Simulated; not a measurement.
RbCaH3 (started from an entry of an open crystallographic database) with hydrogen sites as listed, relaxed with r2SCAN in a PAW code: space group Pm-3m (No. 221), cubic; a = 4.517 Å in the conventional setting, 18.43 Å³ an atom. Rb has 12 H at 3.19 Å; Ca has 6 H at 2.26 Å; H has 2 Ca at 2.26 Å and 4 Rb at 3.19 Å. The primitive cell holds 5 atoms in 92.13 Å³. Calculated for a static, non-magnetic cell.

Computed values: PBE gives a gap of 3.27 eV and PBE0 (25 % exact exchange) 5.19 eV; one over PBE's mean ε∞ is 0.316. HSE06 (4×4×4) gives a least gap of 4.46 eV, direct. r2SCAN's ε∞ is 2.96. PBEsol's static dielectric constant, on its own cell and averaged over directions, is 11.7.

Q: What is the density?

A: The cell holds 1 Rb, 1 Ca, 3 H: M = 1×85.468 + 1×40.078 + 3×1.008 = 128.57 u in V = 92.13 Å³. ρ = 1.66054 × M/V = 1.66054 × 128.57/92.13 = 2.317 g/cm³, for the static r2SCAN lattice.

Q: Taking the gap as linear in the share of unscreened exchange, estimate the gap of the hybrid whose share is 1/ε∞.

A: The slope is (5.19 − 3.27)/0.25 = 7.68 eV per unit share, so E_g ≈ 3.27 + 7.68 × 0.316 = 5.70 eV. The run with that share gives 5.70 eV (4×4×4 mesh), 0.00 eV from the straight line.

Q: At what wavelength does absorption set in by HSE06, excitons left aside?

A: λ = 1239.84 eV nm/E: 278 nm for the least gap. That lies in the ultraviolet, so by this gap the crystal is transparent to visible light.

Q: What refractive index and reflectivity at normal incidence follow, below the gap and above the phonons?

A: n = √2.96 = 1.720; R = ((n − 1)/(n + 1))² = (0.720/2.720)² = 7.0 % a face.

Q: As a gate dielectric 5 nm thick, what equivalent oxide thickness and capacitance would it have, with 3.9 for amorphous SiO₂?

A: EOT = t × 3.9/κ = 5 × 3.9/11.7 = 1.67 nm; C/A = ε₀κ/t = 8.854 × 11.7/5 = 20.7 fF/µm². This takes the ideal crystal's mean κ, without interface layers.

The meshes of the hybrids are coarse, so their gaps aren't converged to the digits shown.

For a response run the program warns that the ground state's bands aren't all converged, so ε∞ carries an extra error.
